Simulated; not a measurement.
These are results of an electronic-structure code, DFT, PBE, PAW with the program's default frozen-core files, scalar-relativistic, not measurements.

Fixed geometries (conventional cell, sites, source; prototypes and MP cells may be hypothetical) and settings:

GdMg3: Fm-3m, a = 7.31 Å, b = 7.31 Å, c = 7.31 Å, α = 90.00°, β = 90.00°, γ = 90.00°; Gd 4a (0.000 0.000 0.000), Mg 4b (0.500 0.000 0.000), Mg 8c (0.250 0.750 0.750); COD 1523327, reported; 8×8×8 k mesh, smearing 0.03 eV, cell moment 7.2 μB from parallel starts
LaMg3: Fm-3m, a = 7.49 Å, b = 7.49 Å, c = 7.49 Å, α = 90.00°, β = 90.00°, γ = 90.00°; La 4a (0.000 0.000 0.000), Mg 4b (0.500 0.000 0.000), Mg 8c (0.250 0.750 0.750); COD 1522791, reported, may be off; 8×8×8 k mesh, smearing 0.05 eV, no spin
LaMg3: Fm-3m, a = 7.49 Å, b = 7.49 Å, c = 7.49 Å, α = 90.00°, β = 90.00°, γ = 90.00°; La 4a (0.000 0.000 0.000), Mg 4b (0.500 0.000 0.000), Mg 8c (0.250 0.750 0.750); COD 1522791, reported, may be off; 9×9×9 k mesh, smearing 0.03 eV, no spin

Semilocal functionals without a Hubbard term describe localised f shells poorly; where the shell is localised, the real material differs.

Semilocal functionals give too small gaps and can close them; gaps under 0.4 eV may also close off the mesh.

Spin–orbit coupling is left out, though it moves levels of the heavy atoms by tenths of an eV or more.

The table gives the Bader charge on Mg.

```
             compound   charge   gap
GdMg3 (Fm-3m, site b)        ?  none
LaMg3 (Fm-3m, site b)        ?  none
GdMg3 (Fm-3m, site c)  -0.58 e  none
LaMg3 (Fm-3m, site c)  -0.50 e  none
```

Task: Fill in "charge" for the row "LaMg3 (Fm-3m, site b)".

Result: +0.61 e.

Task: What belongs in the row "GdMg3 (Fm-3m, site b)", column "charge"?

Result: +0.77 e.

Timing: 3 timed runs behind this (inputs of 4 atoms) took 25 to 37 s of wall time each, on one thread (processor not recorded). Launch command of the longest: `dft run input.yaml --threads 1 --pin off --max-ram 3072MiB --backend cpu --events-out ev --progress --plain --runs-dir out`. The program was a development build.
